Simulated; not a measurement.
Runs of the program on C. Symmetry: C2/m, No. 12, monoclinic system. The conventional cell has a = 4.255 Å, b = 2.457 Å, c = 3.765 Å, α = 90.00°, β = 111.49°, γ = 90.00°. C (site symmetry m) has 3 C at 1.42 Å as nearest neighbours. This is a stacking variant of graphite.

```tsv
task	level	cutoff (eV)	pressure (GPa)	V0 of scaled cells (Å³/atom)	B0 (GPa)
band structure	r2SCAN	528	(a)	-	-
equation of state	PBEsol	-	-	9.18	269
band structure	PBEsol	529	(c)	-	-
equation of state	LDA	-	-	9.02	279
equation of state	r2SCAN	-	-	9.14	(b)
```

Alike in all rows: potentials or basis all-electron LAPW, scalar-relativistic; no spin polarisation; cell as given; k mesh 13 × 13 × 8; smearing fermi-dirac 0.05 eV; basis error allowed 0.001 eV/atom.

Question: Fill in the values left out.

Answer: (a) -0.4; (b) 276; (c) 0.9.

Caveats: the cell was scaled at fixed shape and fractional positions, which overstates the stiffness of a crystal with free parameters, most of all of layers and chains (some runs); this functional lacks dispersion, which binds the layers, so the pressure and a relaxed spacing across them are unreliable (some runs).

Not every run made on this cell is shown here.

Timing: 5 timed runs behind this (inputs of 2 atoms) took 84 s to 9.9 min of wall time each (median 8.2 min), on one thread of Intel Xeon at 2.5 GHz (Skylake/Cascade Lake). Among them: PBEsol band structure, 84 s; LDA equation of state, 9.9 min. This isn't a like-for-like benchmark. The hosts were shared, so the times are rough. The program was a development build.
